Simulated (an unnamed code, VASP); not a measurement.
# BeSe in VASP and in the unnamed code

```
Be Se
1.0
     0.00000    2.46005    2.46005
     2.46005    0.00000    2.46005
     2.46005    2.46005    0.00000
Be Se
1 1
Direct
  0.00000 0.00000 0.00000
  0.50000 0.50000 0.50000
```

Alike in both runs: functional PBE; k mesh 16 × 16 × 16; occupations gaussian, width 0.1 eV; no spin polarisation.

The unnamed code relaxed the structure, and its values are those at the end. VASP's run is a single point on that final structure, the one shown.

|  | VASP | unnamed code |
| --- | --- | --- |
| version | VASP 6.6.1 | unnamed code |
| potentials or method | VASP PAW PBE potentials, release 64 (Be, Se) | scalar-relativistic, plane waves, PAW |
| plane-wave cutoff (eV) | 520 | 420 |
| valence electrons in the cell | 8 | 18 |

The unnamed code gave:

| Item | Value |
| --- | --- |
| gap on the k mesh at the Fermi level (eV) | none |
| pressure (GPa) | 0.0 |

Problem. Estimate VASP's values.

Solution. gap on the k mesh at the Fermi level (eV): none; pressure (GPa): 0.1.

A gap of «none» marks a metal or a gap that the smearing closes. With one functional, cell and mesh, what is left measures potentials, basis and numerics. The two sets of potentials don't hold the same shells in valence.
